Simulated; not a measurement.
## SrO: the effect of target pressure

Crystal: SrO.

```
Sr O
1.0
     0.00000    2.56630    2.56630
     2.56630    0.00000    2.56630
     2.56630    2.56630    0.00000
Sr O
1 1
Direct
  0.50000 0.50000 0.50000
  0.00000 0.00000 0.00000
```

Alike in all runs:

| Property | Result |
| --- | --- |
| Program | unnamed code |
| Task | relaxation of cell and atoms |
| Functional | PBEsol |
| Potentials or basis | all-electron LAPW, scalar-relativistic |
| Basis error allowed | 0.001 eV/atom |
| k mesh | 9 × 9 × 9 |
| Occupations | fermi-dirac, width 0.05 eV |
| Spin | no spin polarisation |

Each run relaxes the cell or the atoms first.

```tsv
target pressure	relaxed volume (Å³/atom)	gap on the mesh (eV)
0 GPa	16.80	3.25
5 GPa	16.02	3.22
10 GPa	15.40	3.18
20 GPa	?	?
30 GPa	13.73	2.88
```

Q: What does the run with target pressure 20 GPa give?

A: Relaxed volume 14.44 Å³/atom; gap on the mesh 3.03 eV.

Worked out: In Murnaghan's law V^(-B') rises as a straight line in P. The other rows fit best with B' = 4.1, V0 = 16.80 Å³/atom and B0 = 96 GPa, which gives 14.44 Å³/atom at 20 GPa, against the run's 14.44. A parabola through the other rows of the gap on the mesh, of slope -0.015 eV per GPa there, gives 3.06 eV, against the run's 3.03.

Caveats: an odd mesh through Γ misses points on the zone boundary, where band edges often lie; the volume moved by over 15 % (some runs).

Cost: 5 timed runs behind this (PBEsol cell relaxation; inputs of 2 atoms) needed 16 to 22 s of wall time each (median 21 s), on one thread of Arm Neoverse V1. Launch command: `dft run input.yaml --threads 1 --pin off --max-ram 3072MiB --backend cpu --events-out ev --progress --plain --runs-dir out`. The hosts were shared, so the times are rough. The program was a development build.
